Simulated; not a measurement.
Crystal: Ti2Sn.

```
CELL_PARAMETERS angstrom
4.65300 0.00000 0.00000
-2.32650 4.02962 0.00000
0.00000 0.00000 5.70000
ATOMIC_POSITIONS crystal
Sn 0.66667 0.33333 0.75000
Sn 0.33333 0.66667 0.25000
Ti 0.00000 0.00000 0.50000
Ti 0.00000 0.00000 0.00000
Ti 0.66667 0.33333 0.25000
Ti 0.33333 0.66667 0.75000
```

Base run:

```yaml
Program: an electronic-structure code
Functional: PBE
Potentials_or_basis: built-in PAW
Cutoff: "420 eV (not typed: the program's choice for these potentials)"
k_mesh: 7 × 7 × 5
Occupations: fermi-dirac, width 0.05 eV
Spin: no spin polarisation
```

Its results: pressure 4.3 GPa.

Problem. The run is repeated on the same cell with these changes: functional from PBE to LDA. What comes out?

Solution. Pressure -4.4 GPa.

LDA binds more tightly than PBE, so the same cell stands under less pressure.

Caveats: the PAW data sets come from PBE, with cores solved anew for the run's functional, which leaves a small shift of forces and pressure (some runs).

Wall-clock times with 6 atoms in the input: PBE band structure, 16 s; LDA band structure, 26 s. They ran on one thread of Intel Xeon at 2.3 GHz. Each time covers all that its run computed. The hosts were shared, so the times are rough. The program was a development build.
